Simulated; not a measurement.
Set up this calculation, as the native input.

- Task: relaxation of cell and atoms
- Functional: BLYP
- Potentials or basis: built-in PAW
- Cutoff: 420 eV (not typed: the program's choice for these potentials)
- k mesh: 6 × 6 × 5
- Occupations: fermi-dirac, width 0.05 eV
- Spin: no spin polarisation

Crystal: SiO2.

```
CELL_PARAMETERS angstrom
4.91656 0.00000 0.00000
-2.45828 4.25786 0.00000
0.00000 0.00000 5.43163
ATOMIC_POSITIONS crystal
Si 0.46880 0.00000 0.66667
Si 0.53120 0.53120 0.00000
Si 0.00000 0.46880 0.33333
O 0.73144 0.14454 0.45218
O 0.85546 0.58690 0.11885
O 0.41310 0.26856 0.78551
O 0.26856 0.41310 0.21449
O 0.58690 0.85546 0.88115
O 0.14454 0.73144 0.54782
```

The cell comes from a database or a generator and needn't be the stable form of this composition.

These files were run (other wordings do the same):

input.yaml

```yaml
crystal:
  lattice:
    - [4.9165578074, 0.0, 0.0]
    - [-2.4582789037, 4.2578639604, 0.0]
    - [0.0, 0.0, 5.4316252501]
  atoms:
    - { symbol: Si, position: [0.46879823, 0.0, 0.6666666667] }
    - { symbol: Si, position: [0.53120177, 0.53120177, 0.0] }
    - { symbol: Si, position: [0.0, 0.46879823, 0.3333333333] }
    - { symbol: O, position: [0.73143979, 0.14453836, 0.4521804] }
    - { symbol: O, position: [0.85546164, 0.58690143, 0.1188470667] }
    - { symbol: O, position: [0.41309857, 0.26856021, 0.7855137333] }
    - { symbol: O, position: [0.26856021, 0.41309857, 0.2144862667] }
    - { symbol: O, position: [0.58690143, 0.85546164, 0.8811529333] }
    - { symbol: O, position: [0.14453836, 0.73143979, 0.5478196] }
hamiltonian:
  xc: blyp
  pseudopotentials: { kind: paw }
kpoints:
  mp_grid: { grid: [6, 6, 5] }
scf:
  occupations: { method: fermi_dirac, width: 0.05 }
output:
  forces: true
  stress: true
  eigenvalues: true
relax:
  f_tol: 0.01
  max_steps: 40
  cell: { stress_tol: 0.05 }
```

Potentials or basis: built-in PAW.

The run is started by

```sh
$ dft run input.yaml --threads 4 --pin off --max-ram 11264MiB --backend cpu --events-out ev --progress --plain --runs-dir out
```

Results of the run:

* Relaxed volume: 13.88 Å³/atom
* Relaxed cell: a = 5.088 Å, b = 5.088 Å, c = 5.574 Å, α = 90.00°, β = 90.00°, γ = 120.00°
* Space group after relaxing (to 0.05 Å): P3_221 (No. 154)
* Energy gained by relaxing: 16.2 meV/atom
* Ionic steps: 13
* Pressure after relaxing: 0.0 GPa
* Band gap on the k mesh: 5.60 eV, indirect (least direct gap 5.91 eV)

Caveat: odd divisions of the mesh miss points on the zone boundary, where band edges often lie, so the gap on the mesh can be too wide; the plane-wave basis is chosen anew once the cell has moved, so the energies of steps on either side of that aren't comparable; the pressure holds a Pulay correction of +0.7 GPa for the finite cutoff; the PAW data sets come from PBE, with cores solved anew for the run's functional, which leaves a small shift of forces and pressure.

It took 31 s on 4 threads of Arm Neoverse V2, with other jobs on the host, peak memory 0.44 GiB.
